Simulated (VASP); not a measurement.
# ScTe (P6_3/mmc) in VASP: electric field gradients with PBE

Aim: the electric field gradients of ScTe with PBE.

Everything below comes from runs of VASP 6.6.1. Logs are shortened: lines on timing, memory, paths and dates and some standing lists are left out, and cuts for length are marked.

### 1 Starting point

Symmetry: P6_3/mmc, No. 194, hexagonal system. The conventional cell has a = 4.122 Å, b = 4.122 Å, c = 6.735 Å, α = 90.00°, β = 90.00°, γ = 120.00°. Around Sc (site symmetry -3m) lie 6 Te at 2.92 Å. Te (site symmetry -6m2) is surrounded by 6 Sc at 2.92 Å.

### 2 Electric field gradients, PBE

INCAR reads:

```
  ALGO = Fast
  EDIFF = 1E-8
  ENCUT = 520
  GGA = PE
  ISIF = 2
  ISMEAR = -1
  LASPH = True
  LCHARG = False
  LEFG = True
  LREAL = False
  LWAVE = False
  NBANDS = 25
  NELM = 100
  PREC = Accurate
  SIGMA = 0.03
```

KPOINTS reads:

```
k-points
0
Gamma
  10 10 6
```

POSCAR reads:

```
ScTe
1.0
    4.1220014227      0.0000000000      0.0000000000
   -2.0610007114      3.5697579465      0.0000000000
    0.0000000000      0.0000000000      6.7350000000
Sc Te
2 2
Direct
    0.0000000000      0.0000000000      0.0000000000
    0.0000000000      0.0000000000      0.5000000000
    0.3333333333      0.6666666667      0.2500000000
    0.6666666667      0.3333333333      0.7500000000
```

Potentials or basis: VASP PAW PBE potentials, release 64 (Sc_sv, Te).

Launch:

```console
cat potpaw_PBE.64/Sc_sv/POTCAR potpaw_PBE.64/Te/POTCAR > POTCAR
mpirun -np 1 vasp_std > vasp.out
```

OUTCAR:

```text
EDIFF = 1E-8
   ENCUT = 520
   GGA = PE
   ISIF = 2
   ISMEAR = -1
   LASPH = True
   LREAL = False
   NELM = 100
   PREC = Accurate

 ion  position               nearest neighbor table
   1  0.000  0.000  0.000-   3 2.92   4 2.92   4 2.92   3 2.92   4 2.92   3 2.92   2 3.37   2 3.37

   2  0.000  0.000  0.500-   3 2.92   4 2.92   4 2.92   3 2.92   4 2.92   3 2.92   1 3.37   1 3.37

   3  0.333  0.667  0.250-   1 2.92   2 2.92   1 2.92   2 2.92   1 2.92   2 2.92
   4  0.667  0.333  0.750-   1 2.92   2 2.92   1 2.92   2 2.92   1 2.92   2 2.92

  LATTYP: Found a hexagonal cell.
 ALAT       =     4.1220014227
 C/A-ratio  =     1.6339150110

  Lattice vectors:

 A1 = (   4.1220014227,   0.0000000000,   0.0000000000)
 A2 = (  -2.0610007114,   3.5697579465,   0.0000000000)
 A3 = (   0.0000000000,   0.0000000000,   6.7350000000)

Analysis of symmetry for initial positions (statically):
=====================================================================
 Subroutine PRICEL returns:
 Original cell was already a primitive cell.

 Routine SETGRP: Setting up the symmetry group for a
 hexagonal supercell.

 Subroutine GETGRP returns: Found 24 space group operations
 (whereof 12 operations were pure point group operations)
 out of a pool of 24 trial point group operations.

The static configuration has the point symmetry D_3d.
 The point group associated with its full space group is D_6h.

Analysis of symmetry for dynamics (positions and initial velocities):
=====================================================================
 Subroutine PRICEL returns:
 Original cell was already a primitive cell.

 Routine SETGRP: Setting up the symmetry group for a
 hexagonal supercell.

 Subroutine GETGRP returns: Found 24 space group operations
 (whereof 12 operations were pure point group operations)
 out of a pool of 24 trial point group operations.

The dynamic configuration has the point symmetry D_3d.
 The point group associated with its full space group is D_6h.

 Subroutine INISYM returns: Found 24 space group operations
 (whereof 12 operations are pure point group operations),
 and found     1 'primitive' translations

[... 143 lines left out ...]
  ---------------------------------------------------
  free energy    TOTEN  =       -23.41873833 eV

  energy without entropy =      -23.41105661  energy(sigma->0) =      -23.41489747

 E-fermi :   7.4785     XC(G=0): -10.0913

 val. band max:        7.4695336250   @ k =   0.2000   0.0000   0.5000
 cond. band min:       7.4862325323   @ k =   0.3000   0.2000   0.5000
 fundamental gap:      0.0166989073
 Fermi energy:         7.4785424374

 k-point     1 :       0.0000    0.0000    0.0000
  band No.  band energies     occupation
      1     -42.8051      2.00000
      2     -42.7905      2.00000
      3     -21.5290      2.00000
      4     -21.5290      2.00000
      5     -21.5096      2.00000
      6     -21.5096      2.00000
[... 661 lines left out ...]
     24       9.7714      0.00000
     25      10.0731      0.00000

 [... further k-points ...]

------------------------ aborting loop because EDIFF is reached ----------------------------------------

  FORCE on cell =-STRESS in cart. coord.  units (eV):
  Direction    XX          YY          ZZ          XY          YZ          ZX
  --------------------------------------------------------------------------------------
  -------------------------------------------------------------------------------------
  Total        1.6553530      1.6553530      2.4003087     -0.0000000     -0.0000000      0.0000000
  in kB       26.7618854     26.7618854     38.8054911     -0.0000000     -0.0000000      0.0000000
  external PRESSURE =      30.7764206 kB  Pullay stress =       0.0000000 kB

 VOLUME and BASIS-vectors are now :
 -----------------------------------------------------------------------------
  energy-cutoff  :      520.00
  volume of cell :       99.10
      direct lattice vectors                 reciprocal lattice vectors
     4.122001423  0.000000000  0.000000000     0.242600596  0.140065519  0.000000000
    -2.061000711  3.569757946  0.000000000     0.000000000  0.280131038  0.000000000
     0.000000000  0.000000000  6.735000000     0.000000000  0.000000000  0.148478099

 POSITION                                       TOTAL-FORCE (eV/Angst)
 -----------------------------------------------------------------------------------
      0.00000      0.00000      0.00000         0.000000      0.000000      0.000000
      0.00000      0.00000      3.36750        -0.000000      0.000000      0.000000
     -0.00000      2.37984      1.68375        -0.000000      0.000000      0.000000
      2.06100      1.18992      5.05125         0.000000     -0.000000     -0.000000
 -----------------------------------------------------------------------------------
    total drift:                                0.000000     -0.000000      0.000000

  FREE ENERGIE OF THE ION-ELECTRON SYSTEM (eV)
  ---------------------------------------------------
  free  energy   TOTEN  =       -23.4187383286 eV

  energy  without entropy=      -23.4110566056  energy(sigma->0) =      -23.41489747

 Electric field gradients (V/A^2)
---------------------------------------------------------------------
 ion       V_xx      V_yy      V_zz      V_xy      V_xz      V_yz
---------------------------------------------------------------------
   1      14.092    14.091   -28.183    -0.001     0.000    -0.000
   2      14.092    14.091   -28.183    -0.001    -0.000     0.000
   3      -8.055    -8.055    16.110    -0.000     0.000    -0.000
   4      -8.055    -8.055    16.110    -0.000     0.000     0.000
---------------------------------------------------------------------

 Electric field gradients after diagonalization (V/A^2)
 (convention: |V_zz| > |V_xx| > |V_yy|)
----------------------------------------------------------------------
 ion       V_xx      V_yy      V_zz     asymmetry (V_yy - V_xx)/ V_zz
----------------------------------------------------------------------
   1      14.092    14.091   -28.183       0.000
   2      14.092    14.091   -28.183       0.000
   3      -8.055    -8.055    16.110       0.000
   4      -8.055    -8.055    16.110       0.000
----------------------------------------------------------------------

           NMR quadrupolar parameters

 Cq : quadrupolar parameter    Cq=e*Q*V_zz/h
 eta: asymmetry parameters     (V_yy - V_xx)/ V_zz
 Q  : nuclear electric quadrupole moment in mb (millibarn)
----------------------------------------------------------------------
 ion       Cq(MHz)       eta       Q (mb)
----------------------------------------------------------------------
   1      -0.068       0.000       1.000
   2      -0.068       0.000       1.000
   3       0.039       0.000       1.000
   4       0.039       0.000       1.000
----------------------------------------------------------------------
```

OSZICAR:

```text
N       E                     dE             d eps       ncg     rms          rms(c)
DAV:   1     0.388366522895E+03    0.38837E+03   -0.14404E+04  2808   0.129E+03
DAV:   2     0.632564744502E+01   -0.38204E+03   -0.37302E+03  3208   0.474E+02
DAV:   3    -0.241396646258E+02   -0.30465E+02   -0.29608E+02  4747   0.133E+02
[... 16 lines left out ...]
RMM:  20    -0.234187383534E+02    0.59876E-07   -0.91465E-07  3829   0.341E-03    0.106E-03
RMM:  21    -0.234187383386E+02    0.14808E-07   -0.56352E-07  3637   0.363E-03    0.341E-04
RMM:  22    -0.234187383617E+02   -0.23100E-07   -0.19748E-07  3092   0.167E-03    0.312E-04
RMM:  23    -0.234187383245E+02    0.37123E-07   -0.10020E-07  2838   0.132E-03    0.132E-04
RMM:  24    -0.234187383286E+02   -0.41132E-08   -0.41219E-08  2786   0.890E-04
   1 F= -.23418738E+02 E0= -.23414897E+02  d E =-.768172E-02
```

Run time: 1.9 min. Hardware: 1 thread of Intel Xeon 6975P-C (Granite Rapids), shared host; peak memory 0.29 GiB.

What came out:

```
Free energy            : -23.4187 eV
Pressure               : 3.1 GPa
Band gap on the k mesh : none (metal or under the smearing width)
```

Electric field gradients, principal values (V/Å²):
```csv
atom,Vxx,Vyy,Vzz
1 Sc,14.091,14.092,-28.183
2 Sc,14.091,14.092,-28.183
3 Te,-8.055,-8.055,16.110
4 Te,-8.055,-8.055,16.110
```
